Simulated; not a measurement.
TaCuN2 under changes of volume

One of the cells (12.377 Å³/atom); the others are scaled copies at fixed shape and fractional positions:

```
Ta Cu N
1.0
     1.56800    0.90529    5.81267
    -1.56800    0.90529    5.81267
     0.00000   -1.81057    5.81267
Ta Cu N
1 1 2
Direct
  0.50000 0.50000 0.50000
  0.00000 0.00000 0.00000
  0.88100 0.88100 0.88100
  0.11900 0.11900 0.11900
```

```yaml
Program: an electronic-structure code
Functional: r2SCAN
Potentials_or_basis: built-in PAW
Cutoff: "500 eV (not typed: the program's choice for these potentials)"
k_mesh: 10 × 10 × 10
Occupations: fermi-dirac, width 0.05 eV
Spin: no spin polarisation
```

```tsv
volume (Å³/atom)	energy over the lowest point (meV/atom)	pressure (GPa)	largest force (eV/Å)
11.634	201.20	40.7	8.172
11.881	143.95	33.5	7.656
12.129	97.40	26.9	7.168
12.377	60.58	20.9	6.707
12.624	?	?	?
12.872	12.64	10.5	5.861
13.119	0.00	6.0	5.472
```

**Question.** What does the run at 12.624 Å³/atom give?

**Answer.** Energy over the lowest point 32.59 meV/atom; pressure 15.4 GPa; largest force 6.272 eV/Å.

Worked out: A Birch-Murnaghan fit of order 3 (a polynomial in V^(-2/3)) to the other rows has its minimum at 13.50 Å³/atom, just outside them, with B0 = V·E''(V) = 199 GPa and B' = 4.3 at fixed shape and positions, which overstates the stiffness. It gives 32.67 meV/atom at 12.624 Å³/atom, against the run's 32.59, and -dE/dV = 15.4 GPa, against 15.4.

Energies are extrapolated to zero smearing.

Caveats: the PAW data sets come from PBE, with cores solved anew for the run's functional, which leaves a small shift of forces and pressure; forces of over 1 eV/Å show positions far from the minimum, so gaps and moduli don't describe the material at rest.

Time and hardware: 7 timed runs behind this (r2SCAN single point; inputs of 4 atoms) needed 10 to 14 s of wall time each (median 11 s), on 2 threads of Intel Xeon at 2.7 GHz. Launch command: `dft run input.yaml --threads 2 --pin off --max-ram 5632MiB --backend cpu --events-out ev --progress --plain --runs-dir out`. The hosts were shared, and the program was a development build.
